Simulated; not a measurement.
# TiSi: how the plane-wave cutoff moves the results

Method: DFT r2SCAN, scalar-relativistic, plane waves, PAW.

```
Ti Si
1.0
     3.80857   -0.00309    0.00726
     0.00262    1.81996    2.14759
     0.00556   -1.77657    2.11095
Ti Si
1 1
Cartesian
  0.0949 -0.0720 0.0882
  1.8524 0.0436 2.4685
```

```json
{
  "Γ-centred k-mesh": "8×10×10",
  "occupation rule": "Gaussian smearing, 0.1 eV",
  "spin treatment": "unpolarised",
  "valence charge of the PAW sets": "Ti 12, Si 4"
}
```

The atoms are held and the plane-wave cutoff is swept. Energies are extrapolated to zero smearing and count from the reference run, 600 eV. The cell was strained and its atoms displaced at random, so that forces don't vanish. Pressure is positive in compression and holds a correction for the finite cutoff (Pulay stress).

Times are rough; the reference took 17 s on 1 thread of Oxide Virtual Turin-like Processor (Zen 5) (shared host), peak memory 0.7 GiB.

Problem. Tried: 200, 250, 300, 350, 500, 600 eV. From which plane-wave cutoff on does the energy per atom stay within 100, 10 and 1 meV of the reference?

Solution. 300 for 100 meV, 350 for 10 meV, none but the reference for 1 meV. The reference itself isn't shown to be converged. At 350 eV, where the energy is within 10 meV, force components already agree to within 0.007 eV/Å, where the largest force is 1.619 eV/Å.

```tsv
cutoff (eV)	ΔE (meV/atom)	P (GPa)	largest change of a force component (eV/Å)	plane waves at Γ	wall time (s)
200	2742	5.25	0.101	193	6.2
250	482	1.58	0.043	261	6.1
300	68.3	2.02	0.015	335	7.5
350	7.98	2.33	0.007	441	11
500	1.07	2.32	0.000	739	17
600	0.00	2.33	0.000	1005	17
```